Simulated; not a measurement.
Wanted: the native input for a run.

| Property | Result |
| --- | --- |
| Task | single point |
| Functional | PBE |
| Potentials or basis | built-in PAW |
| Cutoff | 420 eV (not typed: the program's choice for these potentials) |
| k mesh | 6 × 6 × 6 |
| Occupations | fermi-dirac, width 0.05 eV |
| Spin | no spin polarisation |

The system is LaBPd3.

```
CELL_PARAMETERS angstrom
4.22900 0.00000 0.00000
0.00000 4.22900 0.00000
0.00000 0.00000 4.22900
ATOMIC_POSITIONS crystal
La 0.00000 0.00000 0.00000
Pd 0.50000 0.50000 0.00000
Pd 0.50000 0.00000 0.50000
Pd 0.00000 0.50000 0.50000
B 0.50000 0.50000 0.50000
```

These files were run (other wordings do the same):

input.yaml

```yaml
crystal:
  lattice:
    - [4.229, 0.0, 0.0]
    - [0.0, 4.229, 0.0]
    - [0.0, 0.0, 4.229]
  atoms:
    - { symbol: La, position: [0.0, 0.0, 0.0] }
    - { symbol: Pd, position: [0.5, 0.5, 0.0] }
    - { symbol: Pd, position: [0.5, 0.0, 0.5] }
    - { symbol: Pd, position: [0.0, 0.5, 0.5] }
    - { symbol: B, position: [0.5, 0.5, 0.5] }
hamiltonian:
  xc: pbe
  pseudopotentials: { kind: paw }
kpoints:
  mp_grid: { grid: [6, 6, 6] }
scf:
  occupations: { method: fermi_dirac, width: 0.05 }
output:
  forces: true
  stress: true
  eigenvalues: true
  write_density: true
  write_potential: true
  elf: true
  volumetric_format: npy
```

Potentials or basis: built-in PAW.

The run is started by

```bash
$ dft run input.yaml --threads 2 --pin off --max-ram 5120MiB --backend cpu --events-out ev --progress --plain --runs-dir out
```

It gave:

```
Pressure               : 21.7 GPa
Band gap on the k mesh : none (metal or under the smearing width)
```

Caveat: so large a pressure means that the cell lies far from this level's equilibrium, or that cutoff or potentials fall short.

Run time: 2.2 s on 2 threads of INTEL(R) XEON(R) PLATINUM 8581C CPU @ 2.30GHz (Emerald Rapids), on a shared host, peak memory 0.46 GiB.
